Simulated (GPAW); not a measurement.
# CaGaSiH (P3m1) in GPAW: convergence with convergence criteria

Aim: find how far convergence criteria must go before the results for CaGaSiH settle, at PBE. This setting moves, with any that are tied to it; all else stays.

Program: GPAW 26.7.0. These are calculated values, not measurements. Logs are shortened: lines on timing, memory, paths and dates and some standing lists are left out, and cuts for length are marked. The log counts tension as positive stress, the text compression.

## (1) The structure

The structure is trigonal, space group P3m1 (No. 156). The conventional cell has a = 4.091 Å, b = 4.091 Å, c = 4.763 Å, α = 90.00°, β = 90.00°, γ = 120.00°. Ga (site symmetry 3m) has 1 H at 1.75 Å as nearest neighbours. Around Ca (site symmetry 3m) lie 3 H at 2.39 Å. Around Si (site symmetry 3m) lie 3 Ga at 2.43 Å. Around H (site symmetry 3m) lie 1 Ga at 1.75 Å.

## (2) With convergence criteria density=0.001 energy=0.01 eigenstates=0.0001

The input, run.py:

```python
from ase.dft.bandgap import bandgap
from ase.io import read, write
from ase.units import GPa
from gpaw import GPAW, PW

atoms = read('CaGaSiH.xyz')

calc = GPAW(mode=PW(600),
            xc='PBE',
            kpts={'size': (6, 6, 4), 'gamma': True},
            occupations={'name': 'fermi-dirac', 'width': 0.05},
            nbands=20,
            convergence={'density': 0.001, 'energy': 0.01, 'eigenstates': 0.0001},
            maxiter=100,
            txt='gpaw.txt')
atoms.calc = calc
energy = atoms.get_potential_energy()
forces = atoms.get_forces()
stress = atoms.get_stress()
calc.write('gs.gpw')
write('result.traj', atoms)
print(f'Energy: {energy:.6f} eV')
print('Forces (eV/A):')
print(forces.round(4))
print('Stress (GPa):', (stress / GPa).round(3))
print('Fermi level:', round(calc.get_fermi_level(), 4), 'eV')
print(f'Gap: {bandgap(calc)[0]:.4f} eV, direct: {bandgap(calc, direct=True)[0]:.4f} eV')
```

The input, CaGaSiH.xyz:

```xyz
4
Lattice="4.0911000000 0.0000000000 0.0000000000 -2.0455500000 3.5429965294 0.0000000000 0.0000000000 0.0000000000 4.7628000000" Properties=species:S:1:pos:R:3 pbc="T T T"
Ga     0.0000000000      0.0000000000      2.6519270400
Ca    -0.0000000002      2.3619976864      0.0000000000
Si     2.0455500002      1.1809988430      2.0656263600
H      0.0000000000      0.0000000000      4.4055900000
```

Potentials or basis: GPAW PAW data sets (gpaw-data 1.2.1), pw.

On the command line:

```bash
$ OMP_NUM_THREADS=1 python run.py
```

Wall time 16 s (1 thread of Arm Neoverse V1, shared host); peak memory 0.18 GiB.

Results:

```yaml
Free_energy: -15.1169 eV
Pressure: 1.3 GPa
Largest_force: 0.245 eV/Å
Band_gap_on_the_k_mesh: 0.29 eV, indirect (least direct gap 1.34 eV)
```

## (3) With convergence criteria default

Changes to run.py since step 2:

```diff
@@ -12,3 +12,2 @@
             nbands=20,
-            convergence={'density': 0.001, 'energy': 0.01, 'eigenstates': 0.0001},
             maxiter=100,
```

CaGaSiH.xyz is that of step 2.

Potentials or basis: GPAW PAW data sets (gpaw-data 1.2.1), pw.

On the command line:

```bash
$ OMP_NUM_THREADS=1 python run.py
```

Wall time 21 s (1 thread of Arm Neoverse V1, shared host); peak memory 0.18 GiB.

The run converged. Its results:

| Item | Value |
| --- | --- |
| Free energy | -15.1169 eV |
| Pressure | 1.3 GPa |
| Largest force | 0.244 eV/Å |
| Band gap on the k mesh | 0.29 eV, indirect (least direct gap 1.34 eV) |

## (4) With convergence criteria density=1e-05 energy=1e-05

Changes to run.py since step 3:

```diff
@@ -12,2 +12,3 @@
             nbands=20,
+            convergence={'density': 1e-05, 'energy': 1e-05},
             maxiter=100,
```

CaGaSiH.xyz is that of step 3.

On the command line:

```bash
$ OMP_NUM_THREADS=1 python run.py
```

It took 22 s on 1 thread of Arm Neoverse V1, shared host; peak memory 0.18 GiB.

It converged, with:

```yaml
Free_energy: -15.1169 eV
Pressure: 1.3 GPa
Largest_force: 0.244 eV/Å
Band_gap_on_the_k_mesh: 0.29 eV, indirect (least direct gap 1.34 eV)
```

## (5) With convergence criteria density=1e-05 forces=0.0001

Changes to run.py since step 4:

```diff
@@ -12,3 +12,3 @@
             nbands=20,
-            convergence={'density': 1e-05, 'energy': 1e-05},
+            convergence={'density': 1e-05, 'forces': 0.0001},
             maxiter=100,
```

CaGaSiH.xyz is that of step 4.

On the command line:

```bash
$ OMP_NUM_THREADS=1 python run.py
```

Wall time 23 s (1 thread of Arm Neoverse V1, shared host); peak memory 0.18 GiB.

Results (log left out):

```yaml
Free_energy: -15.1169 eV
Pressure: 1.3 GPa
Largest_force: 0.244 eV/Å
Band_gap_on_the_k_mesh: 0.29 eV, indirect (least direct gap 1.34 eV)
```

## (6) With convergence criteria density=1e-06 energy=1e-06 eigenstates=1e-10

Changes to run.py since step 5:

```diff
@@ -12,3 +12,3 @@
             nbands=20,
-            convergence={'density': 1e-05, 'forces': 0.0001},
+            convergence={'density': 1e-06, 'energy': 1e-06, 'eigenstates': 1e-10},
             maxiter=100,
```

CaGaSiH.xyz is that of step 5.

Potentials or basis: GPAW PAW data sets (gpaw-data 1.2.1), pw.

On the command line:

```bash
$ OMP_NUM_THREADS=1 python run.py
```

gpaw.txt:

```text
__  _  _
 | _ |_)|_||  |
 |__||  | ||/\| - 26.7.0

Input parameters:
  mode=PW(ecut=600.0),
  convergence={'density': 1e-06, 'energy': 1e-06, 'eigenstates': 1e-10},
  kpts=MonkhorstPack(size=(6, 6, 4), gamma=True),
  maxiter=100,
  nbands=20,
  occupations=Occupations(name='fermi-dirac', width=0.05),
  xc=XC(name='PBE')

Diagonalizing LCAO Hamiltonian
Converting LCAO to pw mode

       H

       Ga    Si

         Ca

Atoms  # Å, Bohr magnetons
|   | symbol |         x |        y |        z |    initial magnetic moments |
|---|--------|-----------|----------|----------|-----------------------------|
| 0 |     Ga |  0.000000 | 0.000000 | 2.651927 | ( 0.0000,  0.0000,  0.0000) |
| 1 |     Ca | -0.000000 | 2.361998 | 0.000000 | ( 0.0000,  0.0000,  0.0000) |
| 2 |     Si |  2.045550 | 1.180999 | 2.065626 | ( 0.0000,  0.0000,  0.0000) |
| 3 |      H |  0.000000 | 0.000000 | 4.405590 | ( 0.0000,  0.0000,  0.0000) |

Unit cell  # Å
| periodic |         x |        y |        z |  lengths |     angles |
|----------|-----------|----------|----------|----------|------------|
|      yes |  4.091100 | 0.000000 | 0.000000 | 4.091100 |  90.000000 |
|      yes | -2.045550 | 3.542997 | 0.000000 | 4.091100 |  90.000000 |
|      yes |  0.000000 | 0.000000 | 4.762800 | 4.762800 | 120.000000 |

Number of symmetries: 6
Symmetry operations  # r_c * U_cc + t_c -> r_c
|   | kind |            matrix            |
|---|------|------------------------------|
| 0 |  σ   |  1, 1, 0,  0,-1, 0,  0, 0, 1 |
| 1 |  E   |  1, 0, 0,  0, 1, 0,  0, 0, 1 |
| 2 |  C3  |  0, 1, 0, -1,-1, 0,  0, 0, 1 |
| 3 |  σ   |  0,-1, 0, -1, 0, 0,  0, 0, 1 |
| 4 |  σ   | -1, 0, 0,  1, 1, 0,  0, 0, 1 |
| 5 |  C3  | -1,-1, 0,  1, 0, 0,  0, 0, 1 |

BZ-sampling:
  Number of BZ points: 144
  Number of IBZ points: 24

  Monkhorst-Pack size: [6, 6, 4]
  Monkhorst-Pack shift: [0.08333333333333333, 0.08333333333333333, 0.125]

K-points  # in reciprocal-cell coordinates
|     |                                coordinates |     weight |
|-----|--------------------------------------------|------------|
|   0 | (  0.00000000,   0.00000000,   0.00000000) | 0.00694444 |
|   1 | (  0.00000000,   0.00000000,   0.25000000) | 0.01388889 |
|   2 | (  0.00000000,   0.00000000,   0.50000000) | 0.00694444 |
|   3 | (  0.16666667,   0.00000000,  -0.25000000) | 0.04166667 |
|   4 | (  0.16666667,   0.00000000,   0.00000000) | 0.04166667 |
|   5 | (  0.16666667,   0.00000000,   0.25000000) | 0.04166667 |
|   6 | (  0.16666667,   0.00000000,   0.50000000) | 0.04166667 |
|   7 | (  0.33333333,  -0.16666667,   0.00000000) | 0.04166667 |
|   8 | (  0.33333333,  -0.16666667,   0.25000000) | 0.08333333 |
|   9 | (  0.33333333,  -0.16666667,   0.50000000) | 0.04166667 |
| ... |                                            |            |
|  23 | (  0.50000000,   0.50000000,   0.50000000) | 0.02083333 |

Plane wave coefficients: 2324
Cutoff: 600.0 eV

Spin-components: 1 (collinear spins)
Bands:           20
Projectors:      18
Spin-degeneracy: 2
Datatype:        complex128

Parallelization:
  kpt:    1
  domain: 1
  band:   1

Density:
  Valence electrons: 18.0
  Components: 1
  Grid points: [24 24 27]
  Charge: 0.0  # |e|

Potential:
  Grid points: [24 24 27]

species:
  Ga:
    name:    Gallium
    Z:       31.0
    valence: 3
    core:    28
    charge:  0.0  # [|e|]
    compensation charges:
      type: gauss
      rc: 0.37  # [Å]
      lmax: 2
    cutoffs:
      filter: 2.06  # [Å]
      core: 4.17  # [Å]
    projectors
    | kind |    occ | energy [eV] | rcut [Å] |
    |------|--------|-------------|----------|
    |   4s |  2.000 |      -8.945 |    1.164 |
    |   4p |  1.000 |      -2.580 |    1.164 |
    |    s |        |      18.266 |    1.164 |
    |    p |        |      24.631 |    1.164 |
    |    d |        |       0.000 |    1.164 |

    Using partial waves for Ga as LCAO basis

  Ca:
    name:    Calcium
    Z:       20.0
    valence: 10
    core:    10
    charge:  0.0  # [|e|]
    compensation charges:
      type: gauss
      rc: 0.37  # [Å]
      lmax: 2
    cutoffs:
      filter: 2.10  # [Å]
      core: 1.17  # [Å]
    projectors
    | kind |    occ | energy [eV] | rcut [Å] |
    |------|--------|-------------|----------|
    |   3s |  2.000 |     -47.086 |    1.175 |
    |   4s |  2.000 |      -3.766 |    1.175 |
    |   3p |  6.000 |     -28.008 |    1.154 |
    |    p |        |      -0.797 |    1.154 |
    |    d |        |       0.000 |    0.937 |

    Using partial waves for Ca as LCAO basis

  Si:
    name:    Silicon
    Z:       14.0
    valence: 4
    core:    10
    charge:  0.0  # [|e|]
    compensation charges:
      type: gauss
      rc: 0.33  # [Å]
      lmax: 2
    cutoffs:
      filter: 1.86  # [Å]
      core: 2.06  # [Å]
    projectors
    | kind |    occ | energy [eV] | rcut [Å] |
    |------|--------|-------------|----------|
    |   3s |  2.000 |     -10.812 |    1.058 |
    |   3p |  2.000 |      -4.081 |    1.058 |
    |    s |        |      16.399 |    1.058 |
    |    p |        |      23.130 |    1.058 |
    |    d |        |       0.000 |    1.058 |

    Using partial waves for Si as LCAO basis

  H:
    name:    Hydrogen
    Z:       1.0
    valence: 1
    core:    0
    charge:  0.0  # [|e|]
    compensation charges:
      type: gauss
      rc: 0.15  # [Å]
      lmax: 2
    cutoffs:
      filter: 0.85  # [Å]
      core: 0.53  # [Å]
    projectors
    | kind |    occ | energy [eV] | rcut [Å] |
    |------|--------|-------------|----------|
    |   1s |  1.000 |      -6.494 |    0.476 |
    |    s |        |      20.717 |    0.476 |
    |    p |        |       0.000 |    0.476 |

    Using partial waves for H as LCAO basis

Reference energy: -79294.375174  # eV

eigensolver:
  PPCG
  Converge bands: occupied
  niter=2

density mixing:
  MSR1-Mixer
  Pratt-step length: 0.05
  Maximum mixing coefficient: 0.75
  Old densities: 10
  SVD Regularization: 0.005
  Good broyden scale: 1.0
  Trust region scale: 1.0
  Backstep threshold: 4.0
  History deletion threshold: 6.0
  Fourier metric: weight=20.0, sigma=0.015

occupation numbers:
  Fermi-Dirac:
    width: 0.0500  # eV

poisson solver:
  ecut: 4800.0  # eV

xc functional:
  name: PBE with 2 nearest neighbor stencil

convergence criteria:
- Maximum integral of absolute [dens]ity change: 1e-06 electrons / valence electron
- Maximum [total energy] change in last 3 cyles: 1e-06 eV / valence electron
- Maximum integral of absolute [eigenst]ate change: 1e-10 eV^2 / valence electron
maximum number of iterations: 100

SCF iterations
|iter     | |      energy | eigst |  dens |
|---------|-|-------------|-------|-------|
|iter:   1| |  -15.341049 | +0.12 |       |
|iter:   2| |  -15.368109 | -1.38 | -1.02 |
|iter:   3| |  -15.205718 | -2.23 | -1.06 |
|iter:   4| |  -15.143098 | -3.07 | -1.37 |
|iter:   5| |  -15.116684 | -3.13 | -1.70 |
|iter:   6| |  -15.116614 | -4.77 | -2.42 |
|iter:   7| |  -15.116609 | -5.63 | -2.79 |
|iter:   8| |  -15.116610c| -6.51 | -3.40 |
|iter:   9| |  -15.116611c| -7.86 | -3.95 |
|iter:  10| |  -15.116611c| -9.13 | -4.63 |
|iter:  11| |  -15.116611c|-10.33c| -5.29 |
|iter:  12| |  -15.116611c|-10.53c| -5.96 |
|iter:  13| |  -15.116611c|-11.52c| -6.69c|

Converged in 13 steps
Energy contributions relative to reference atoms: (reference = -79294.375174)

Energy contributions:
  Kinetic:          27.622050
  Coulomb:         -21.496928
  Zero:             -0.527062
  External:          0.000000
  Xc:              -20.714407
  Entropy:          -0.000526
  Spinorbit:         0.000000
  ----------------------------
  Free energy:     -15.116874
  Extrapolated:    -15.116611

dipole moment: (-7.178553, -10.233821, -14.744453)  # |e|*Ang

Fermi level: 5.879
Eigenvalues  # (at kpt = [0.000, 0.000, 0.000])
| band index |      eig [eV] | occ [0-2] |
|------------|---------------|-----------|
|          0 |       -35.573 |     2.000 |
|          1 |       -16.681 |     2.000 |
|          2 |       -16.562 |     2.000 |
|          3 |       -16.562 |     2.000 |
|          4 |        -4.870 |     2.000 |
|          5 |         0.997 |     2.000 |
[... 9 lines left out ...]
|         15 |         9.474 |     0.000 |
|         16 |         9.474 |     0.000 |
|        ... |               |           |
|         19 |        14.364 |     0.000 |

Gap: 0.286 eV
Transition (v -> c):
  (s=0, k=2, n=8, [0.00, 0.00, 0.50]) -> (s=0, k=21, n=9, [0.50, 0.50, 0.00])
Direct/indirect transitions are different
Direct gap: 1.339 eV
Transition at: (s=0, k=21, n=8, [0.50, 0.50, 0.00])

Forces  # eV/Ang
|       x |       y |        z |
|---------|---------|----------|
| 0.00000 | 0.00000 | -0.16935 |  # Ga   0
| 0.00000 | 0.00000 |  0.00657 |  # Ca   1
| 0.00000 | 0.00000 | -0.08143 |  # Si   2
| 0.00000 | 0.00000 |  0.24418 |  # H    3

Stress tensor  # eV/Ang^3
|         x |         y |         z |
|-----------|-----------|-----------|
| -0.008342 | -0.000000 |  0.000000 |
| -0.000000 | -0.008342 |  0.000000 |
|  0.000000 |  0.000000 | -0.007007 |

# Writing to gs.gpw (mode='')
```

Wall time 26 s (1 thread of Arm Neoverse V1, shared host); peak memory 0.18 GiB.

Results:

| Property | Result |
| --- | --- |
| Free energy | -15.1169 eV |
| Pressure | 1.3 GPa |
| Largest force | 0.244 eV/Å |
| Band gap on the k mesh | 0.29 eV, indirect (least direct gap 1.34 eV) |

## (7) The series at a glance

```csv
convergence criteria,"energy less the tightest run, at zero smearing (meV/atom)",SCF cycles,CPU time (s),peak memory (GiB)
density=0.001 energy=0.01 eigenstates=0.0001,0.00,8,16,0.18
default,0.00,10,21,0.18
density=1e-05 energy=1e-05,0.00,11,22,0.18
density=1e-05 forces=0.0001,0.00,12,23,0.18
density=1e-06 energy=1e-06 eigenstates=1e-10,0.00,13,26,0.18
```

Against the tightest run, the energy stays within 1 meV/atom from density=0.001 energy=0.01 eigenstates=0.0001 on. The tightest run that finished is the yardstick and may itself not be fully converged.
